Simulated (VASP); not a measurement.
# MgO2 (R-3m) in VASP: notebook

One crystal, MgO2, is run at these levels: r2SCAN; tasks: single point.

Program: VASP 6.6.1. These are calculated values, not measurements. Logs are shortened: lines on timing, memory, paths and dates and some standing lists are left out, and cuts for length are marked.

## (1) The crystal as given

Symmetry: R-3m, No. 166, trigonal system. The conventional cell has a = 3.210 Å, b = 3.210 Å, c = 10.482 Å, α = 90.00°, β = 90.00°, γ = 120.00°. Mg (site symmetry -3m) is surrounded by 6 O at 2.11 Å. O (site symmetry 3m) is surrounded by 1 O at 1.49 Å.

The cell comes from a database or a generator and needn't be the stable form of this composition.

## (2) Single point, r2SCAN

INCAR

```
SYSTEM = MgO2
PREC = Low
ENCUT = 520
EDIFF = 1E-6
ISMEAR = 0
SIGMA = 0.05
LREAL = .FALSE.
LASPH = .TRUE.
NELM = 100
ALGO = Normal
ISIF = 2
LWAVE = .FALSE.
LCHARG = .FALSE.
METAGGA = R2SCAN
LMIXTAU = .TRUE.
NBANDS = 14
ADDGRID = .FALSE.
```

KPOINTS

```
Automatic mesh
0
G
  6 6 6
  0 0 0
```

POSCAR

```
MgO2
1.0
    1.6047610160      0.9265092046      3.4939788749
   -1.6047610160      0.9265092046      3.4939788749
    0.0000000000     -1.8530184092      3.4939788749
Mg O
1 2
Direct
    0.0000000000      0.0000000000      0.0000000000
    0.5712140000      0.5712140000      0.5712140000
    0.4287860000      0.4287860000      0.4287860000
```

Potentials or basis: VASP PAW PBE potentials, release 64 (Mg, O).

Launch:

```bash
> cat potpaw_PBE.64/Mg/POTCAR potpaw_PBE.64/O/POTCAR > POTCAR
> mpirun -np 1 vasp_std > vasp.out
```

OUTCAR:

```text
SYSTEM = MgO2
   PREC = Low
   ENCUT = 520
   EDIFF = 1E-6
   ISMEAR = 0
   LREAL = .FALSE.
   LASPH = .TRUE.
   NELM = 100
   ISIF = 2
   METAGGA = R2SCAN

 Found     32 irreducible k-points:

 Following reciprocal coordinates:
            Coordinates               Weight
  0.000000  0.000000  0.000000      1.000000
  0.166667 -0.000000  0.000000      6.000000
  0.333333 -0.000000  0.000000      6.000000
  0.500000 -0.000000  0.000000      3.000000
  0.166667  0.166667  0.000000      6.000000
  0.333333  0.166667  0.000000     12.000000
   k-points           NKPTS =     32   k-points in BZ     NKDIM =     32   number of bands    NBANDS=     14
   number of dos      NEDOS =    301   number of ions     NIONS =      3
   total plane-waves  NPLWV =  13824
   dimension x,y,z NGX =    24 NGY =   24 NGZ =   24
   dimension x,y,z NGXF=    24 NGYF=   24 NGZF=   24
   ions per type =               1   2
   NGX,Y,Z   is equivalent  to a cutoff of  10.09, 10.09, 10.09 a.u.
   NGXF,Y,Z  is equivalent  to a cutoff of  10.09, 10.09, 10.09 a.u.
 SYSTEM =  MgO2
   PREC   = low       normal or accurate (medium, high low for compatibility)
   ISTART =      0    job   : 0-new  1-cont  2-samecut
   ICHARG =      2    charge: 1-file 2-atom 10-const
   ISPIN  =      1    spin polarized calculation?
   LNONCOLLINEAR =      F non collinear calculations
   LSORBIT =      F    spin-orbit coupling
   LASPH  =      T    aspherical Exc in radial PAW
   ENCUT  =  520.0 eV  38.22 Ry    6.18 a.u.   7.35  7.35  7.35*2*pi/ulx,y,z
   NELM   =    100;   NELMIN=  2; NELMDL= -5     # of ELM steps
   EDIFF  = 0.1E-05   stopping-criterion for ELM
   LREAL  =      F    real-space projection
   EDIFFG = 0.1E-04   stopping-criterion for IOM
   NSW    =      0    number of steps for IOM
   IBRION =     -1    ionic relax: 0-MD 1-quasi-New 2-CG
   NFREE  =      0    steps in history (QN), initial steepest desc. (CG)
   ISIF   =      2    stress and relaxation
   ISYM   =      2    0-nonsym 1-usesym 2-fastsym
   POTIM  = 0.5000    time-step for ionic-motion
   TEBEG  =    0.0;   TEEND  =   0.0 temperature during run
   PSTRESS=    0.0 pullay stress
   NELECT =      14.0000    total number of electrons
   NUPDOWN=      -1.0000    fix difference up-down
   EMIN   =  10.00;   EMAX   =-10.00  energy-range for DOS
   EFERMI =   0.00;   METHOD = LEGACY
   ISMEAR =     0;   SIGMA  =   0.05  broadening in eV -4-tet -1-fermi 0-gaus
   EFERMI_NEDOS =   21; number of points for ismear=-14 and -15
   IALGO  =     38    algorithm
   IMIX   =      4    mixing-type and parameters
     AMIX     =   0.40;   BMIX     =  1.00
     AMIX_MAG =   1.60;   BMIX_MAG =  1.00
  volume/ion in A,a.u.               =      10.39        70.11
  Fermi-wavevector in a.u.,A,eV,Ry     =   1.253739  2.369222 21.386457  1.571860
  Thomas-Fermi vector in A             =   2.387577
   LORBIT       =      0    0 simple, 1 ext, 2 COOP (PROOUT), +10 PAW based schemes
   METAGGA = R2SCAN    functional components
   LHFCALC =     F    Hartree Fock is set to
   AEXX    =    0.0000 exact exchange contribution
   IVDW    =     0    specifies the selected vdW correction
   LEPSILON=     F    determine dielectric tensor
   LRPA    =     F    only Hartree local field effects (RPA)
 non-spin polarized calculation
 Gauss-broadening in eV      SIGMA  =   0.05
  energy-cutoff  :      520.00
  volume of cell :       31.17
 maximum number of plane-waves:       850
   NGX = 15   NGY = 15   NGZ = 15

 number of electron      13.9999884 magnetization

 Free energy of the ion-electron system (eV)
  ---------------------------------------------------
  ext. energy  EPLUGINS =         0.00000000
  ---------------------------------------------------
  free energy    TOTEN  =       -21.55083678 eV

  energy without entropy =      -21.55083678  energy(sigma->0) =      -21.55083678

 E-fermi :   2.4404     XC(G=0): -10.7486

 val. band max:        2.2248542031   @ k =   0.5000   0.5000   0.5000
 cond. band min:       5.1428843202   @ k =   0.5000   0.5000   0.5000
 fundamental gap:      2.9180301171
 Fermi energy:         2.4403726220

 k-point     1 :       0.0000    0.0000    0.0000
  band No.  band energies     occupation
      1     -20.0385      2.00000
      2     -13.2058      2.00000
      3      -5.3123      2.00000
      4      -1.1911      2.00000
      5      -1.1911      2.00000
      6       1.4034      2.00000
      7       1.4034      2.00000
      8       7.5190      0.00000
      9       7.8072      0.00000
     10      15.3526      0.00000
     11      17.4281      0.00000
     12      18.0422      0.00000
     13      18.0422      0.00000
     14      19.9598      0.00000

 k-point     2 :       0.1667   -0.0000    0.0000
  band No.  band energies     occupation
      1     -19.9221      2.00000
      2     -13.2767      2.00000
      3      -5.1281      2.00000
      4      -1.8802      2.00000
      5      -1.2784      2.00000
      6       1.2501      2.00000
      7       1.2883      2.00000
      8       7.6167      0.00000
      9       8.6566      0.00000
     10      15.4827      0.00000
     11      16.0288      0.00000
     12      17.7912      0.00000
     13      18.8193      0.00000
     14      18.9001      0.00000

 k-point     3 :       0.3333   -0.0000    0.0000
  band No.  band energies     occupation
      1     -19.6763      2.00000
      2     -13.4215      2.00000
      3      -4.7150      2.00000
      4      -3.1197      2.00000
      5      -1.4449      2.00000
      6       1.0646      2.00000
      7       1.1016      2.00000
      8       7.3336      0.00000
      9      10.6017      0.00000
     10      14.0997      0.00000
     11      15.7759      0.00000
     12      17.5030      0.00000
     13      18.3567      0.00000
     14      20.4947      0.00000

 k-point     4 :       0.5000   -0.0000    0.0000
  band No.  band energies     occupation
      1     -19.5463      2.00000
      2     -13.4965      2.00000
      3      -4.3284      2.00000
      4      -3.8696      2.00000
      5      -1.5245      2.00000
      6       0.9559      2.00000
      7       1.1078      2.00000
      8       7.1003      0.00000
      9      11.6509      0.00000
     10      13.4080      0.00000
     11      15.8147      0.00000
     12      17.4415      0.00000
     13      18.0679      0.00000
     14      20.7284      0.00000

 k-point     5 :       0.1667    0.1667    0.0000
  band No.  band energies     occupation
      1     -19.8878      2.00000
      2     -13.4104      2.00000
      3      -4.9223      2.00000
      4      -1.7392      2.00000
      5      -1.4964      2.00000
      6       1.0381      2.00000
      7       1.6174      2.00000
      8       7.2414      0.00000
      9       8.9708      0.00000
     10      14.7141      0.00000
     11      15.9104      0.00000
     12      18.3943      0.00000
     13      18.5640      0.00000
     14      19.1003      0.00000

 k-point     6 :       0.3333    0.1667    0.0000
  band No.  band energies     occupation
      1     -19.6894      2.00000
      2     -13.5689      2.00000
      3      -4.5130      2.00000
      4      -2.6815      2.00000
      5      -1.6667      2.00000
      6       0.7654      2.00000
      7       1.5972      2.00000
      8       7.0777      0.00000
      9      10.4293      0.00000
     10      14.1976      0.00000
     11      15.0239      0.00000
     12      17.9202      0.00000
     13      18.9632      0.00000
     14      19.9761      0.00000

 [... further k-points ...]

------------------------ aborting loop because EDIFF is reached ----------------------------------------

  FORCE on cell =-STRESS in cart. coord.  units (eV):
  Direction    XX          YY          ZZ          XY          YZ          ZX
  --------------------------------------------------------------------------------------
  -------------------------------------------------------------------------------------
  Total       -1.1479296     -1.1479296     -1.0695732      0.0000000      0.0000000      0.0000000
  in kB      -59.0057307    -59.0057307    -54.9780653      0.0000000      0.0000000      0.0000000
  external PRESSURE =     -57.6631756 kB  Pullay stress =       0.0000000 kB

 VOLUME and BASIS-vectors are now :
 -----------------------------------------------------------------------------
  energy-cutoff  :      520.00
  volume of cell :       31.17
      direct lattice vectors                 reciprocal lattice vectors
     1.604761016  0.926509205  3.493978875     0.311572873  0.179886682  0.095402218
    -1.604761016  0.926509205  3.493978875    -0.311572873  0.179886682  0.095402218
     0.000000000 -1.853018409  3.493978875     0.000000000 -0.359773364  0.095402218

 POSITION                                       TOTAL-FORCE (eV/Angst)
 -----------------------------------------------------------------------------------
      0.00000      0.00000      0.00000         0.000000     -0.000000     -0.000000
      0.00000      0.00000      5.98743         0.000000      0.000000      0.058082
      0.00000      0.00000      4.49451         0.000000     -0.000000     -0.058082
 -----------------------------------------------------------------------------------
    total drift:                                0.000000     -0.000000      0.000000

  FREE ENERGIE OF THE ION-ELECTRON SYSTEM (eV)
  ---------------------------------------------------
  free  energy   TOTEN  =       -21.5508367792 eV

  energy  without entropy=      -21.5508367792  energy(sigma->0) =      -21.55083678
```

It took 16 s on 1 thread of Intel Xeon 6975P-C (Granite Rapids), shared host; peak memory 0.12 GiB.

The run converged, but some of its settings lie outside the range that counts as converged, so its numbers aren't taken as properties of the crystal.

What came out:

- Free energy: -21.5508 eV
- Pressure: -5.8 GPa
- Largest force: 0.058 eV/Å
- Band gap on the k mesh: 2.92 eV, direct

Caveat: the PAW data sets were made with another functional, which shifts forces and pressure a little.

## (3) Single point, r2SCAN

INCAR is that of step 2.

KPOINTS is that of step 2.

POSCAR

```
MgO2
1.0
    1.6047610160      0.9265092046      3.4939788749
   -1.6047610160      0.9265092046      3.4939788749
    0.0000000000     -1.8530184092      3.4939788749
Mg O
1 2
Direct
   -0.0073000000      0.0008120000      0.0133860000
    0.5677670000      0.5546040000      0.5878110000
    0.4081100000      0.4159990000      0.4336070000
```

Potentials or basis: VASP PAW PBE potentials, release 64 (Mg, O).

Launch:

```bash
> cat potpaw_PBE.64/Mg/POTCAR potpaw_PBE.64/O/POTCAR > POTCAR
> mpirun -np 1 vasp_std > vasp.out
```

Wall time 47 s (1 thread of Intel Xeon 6975P-C (Granite Rapids), shared host); peak memory 0.15 GiB.

The run converged, but some of its settings lie outside the range that counts as converged, so its numbers aren't taken as properties of the crystal.

Results:

| Item | Value |
| --- | --- |
| Free energy | -21.4446 eV |
| Pressure | -6.8 GPa |
| Largest force | 2.030 eV/Å |
| Band gap on the k mesh | 2.22 eV, direct |

Caveat: the PAW data sets were made with another functional, which shifts forces and pressure a little.

## (4) For comparison

An earlier run on the cell as given: functional PBEsol; potentials or basis VASP PAW PBE potentials, release 64 (Mg, O); cutoff 520 eV; k mesh 10 × 10 × 10; occupations fermi-dirac, width 0.05 eV; no spin polarisation.

- Pressure: -5.0 GPa
- Largest force: 0.122 eV/Å
- Band gap on the k mesh: 2.21 eV, direct
